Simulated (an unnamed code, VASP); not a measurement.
Given: the input of a run of VASP 6.6.1 on Ag2O.

Contents of INCAR:

```
SYSTEM = Ag2O
PREC = Accurate
ENCUT = 520
EDIFF = 1E-7
ISMEAR = -1
SIGMA = 0.05
LREAL = .FALSE.
LASPH = .TRUE.
NELM = 60
ALGO = Normal
ISIF = 2
LWAVE = .FALSE.
LCHARG = .FALSE.
GGA = PE
NBANDS = 21
```

KPOINTS

```
Automatic mesh
0
G
  10 10 6
  0 0 0
```

POSCAR

```
Ag2O
1.0
    3.2367631224      0.0000000000      0.0000000000
   -1.6183815612      2.8031190901      0.0000000000
    0.0000000000      0.0000000000      5.0215846979
Ag O
2 1
Direct
    0.3333333333      0.6666666667      0.7126210000
    0.6666666667      0.3333333333      0.2873790000
    0.0000000000      0.0000000000      0.0000000000
```

Potentials or basis: VASP PAW PBE potentials, release 64 (Ag, O).

Command:

```sh
$ cat potpaw_PBE.64/Ag/POTCAR potpaw_PBE.64/O/POTCAR > POTCAR
$ mpirun -np 1 vasp_std > vasp.out
```

Set up the same calculation for the unnamed code. Potentials there: unnamed-code PAW.

As run (the cutoff follows the program's own potentials):

Contents of input.yaml:

```yaml
crystal:
  lattice:
    - [3.2367631224, 0.0, 0.0]
    - [-1.6183815612, 2.8031190901, 0.0]
    - [0.0, 0.0, 5.0215846979]
  atoms:
    - { symbol: Ag, position: [0.3333333333, 0.6666666667, 0.712621] }
    - { symbol: Ag, position: [0.6666666667, 0.3333333333, 0.287379] }
    - { symbol: O, position: [0.0, 0.0, 0.0] }
hamiltonian:
  xc: pbe
  pseudopotentials: { kind: paw }
kpoints:
  mp_grid: { grid: [10, 10, 6] }
scf:
  occupations: { method: fermi_dirac, width: 0.05 }
output:
  forces: true
  stress: true
  eigenvalues: true
```

Potentials or basis: unnamed-code PAW.

The run is started by

```sh
$ dft run input.yaml --threads 2 --pin off --max-ram 5120MiB --backend cpu --events-out ev --progress --plain --runs-dir out
```

Both were run:

|  | VASP | unnamed code | unnamed code less VASP |
| --- | --- | --- | --- |
| gap on the k mesh at the Fermi level (eV) | none | none | - |
| pressure (GPa) | -3.1 | -3.0 | +0.16 |
| largest component of the traceless stress (GPa) | 0.45 | 0.40 | -0.055 |
| rms of the force components (eV/Å) | 0.014 | 0.008 | -0.0055 |

Atom by atom the forces differ by 0.006 eV/Å (rms over components). A gap of «none» marks a metal or a gap that the smearing closes. With one functional, cell and mesh, what is left measures potentials, basis and numerics. The two sets of potentials don't hold the same shells in valence.

Caveats: the pressure holds a Pulay correction of +0.3 GPa for the finite cutoff (unnamed code).

Time and hardware:

- unnamed code: 2 s of wall time on 2 threads of an Arm Neoverse V1, started by `dft run input.yaml --threads 2 --pin off --max-ram 5120MiB --backend cpu --events-out ev --progress --plain --runs-dir out`.

Each run was timed once on a host shared with other jobs, which can slow it. A run may also have computed things that aren't shown. The unnamed code was a development build. These times show the scale of the cost.
